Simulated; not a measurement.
## SnPd3, space group Pm-3m: an equation of state with a fit, step by step

Program: an electronic-structure code, Python API.

Typed at the interpreter:
```pycon
>>> import dft
>>> import numpy as np
>>> TOLERANCE = 1e-08
>>> OCCUPATIONS = 'fermi_dirac'
>>> XC = 'LDA'
>>> KGRID = (6, 6, 6)
>>> vectors0 = np.array([
...     [3.967, 0.0, 0.0],
...     [0.0, 3.967, 0.0],
...     [0.0, 0.0, 3.967],
... ])
>>> sites = [
...     ('Sn', (0.0, 0.0, 0.0)),
...     ('Pd', (0.5, 0.5, 0.0)),
...     ('Pd', (0.0, 0.5, 0.5)),
...     ('Pd', (0.5, 0.0, 0.5)),
... ]
>>> def crystal_on(cell):
...     crystal = dft.Crystal(lattice=dft.Lattice.of(cell))
...     for symbol, position in sites:
...         crystal = crystal.atom(symbol, position)
...     return crystal
...
>>> volumes, energies = [], []
>>> for scale in np.linspace(0.94, 1.06, 7):
...     cell = vectors0 * scale ** (1 / 3)
...     job = (
...         crystal_on(cell).calculation()
...         .pseudopotentials('paw')
...         .scf(tolerance=TOLERANCE)
...         .basis(16 * dft.Ha)
...         .occupations(OCCUPATIONS)
...         .functional(XC)
...         .kpoints(*KGRID)
...     )
...     report = job.run(threads=1).report
...     volumes.append(abs(np.linalg.det(cell)) / len(sites))
...     energies.append(report['free_energy_ev'] / len(sites))
...     print(f'V = {volumes[-1]:8.4f} A^3/atom  F = {energies[-1]:.5f} eV/atom')
...
V =  14.6708 A^3/atom  F = -6603.85053 eV/atom
V =  14.9830 A^3/atom  F = -6603.86276 eV/atom
V =  15.2951 A^3/atom  F = -6603.86618 eV/atom
V =  15.6073 A^3/atom  F = -6603.86188 eV/atom
V =  15.9194 A^3/atom  F = -6603.85081 eV/atom
V =  16.2315 A^3/atom  F = -6603.83378 eV/atom
V =  16.5437 A^3/atom  F = -6603.81156 eV/atom
>>> x = np.array(volumes) ** (-2 / 3)
>>> poly = np.polynomial.Polynomial.fit(x, energies, 3).convert()
>>> roots = poly.deriv().roots()
>>> x0 = min((r.real for r in roots if abs(r.imag) < 1e-9 and poly.deriv(2)(r.real) > 0), key=lambda r: abs(r - x.mean()))
>>> v0 = x0 ** -1.5
>>> b0 = 4 / 9 * poly.deriv(2)(x0) * v0 ** (-7 / 3) * 160.21766
>>> b1 = 4 + 2 / 3 * x0 * poly.deriv(3)(x0) / poly.deriv(2)(x0)
>>> print(f'V0 = {v0:.4f} A^3/atom, B0 = {b0:.1f} GPa, dB/dP = {b1:.2f}')
V0 = 15.2707 A^3/atom, B0 = 195.7 GPa, dB/dP = 5.39
```

A third-order Birch-Murnaghan fit through the 7 points has its minimum at 15.27 Å³ an atom, 2.2 % below the typed cell, with a bulk modulus of 196 GPa and dB/dP = 5.4. From that minimum the energy rises by 15.7 meV an atom on the compressed side and 54.6 meV on the expanded side.

Reading the output:
- The settings weren't tested for convergence.
- Spin is left out of this run.
- The mesh is modest for a metal, so energies can be off by several to tens of meV an atom and pressures by half a GPa or more; differences at equal mesh fare better.
- The starting cell is as deposited in a crystallographic database; the results hold for this polymorph, which needn't be the stable one.
- Wall time of the script: 13 s on 1 thread of Arm Neoverse V2, on a shared host, peak memory 0.41 GiB.

(Lines on the test bed's own set-up are left out of the output.)
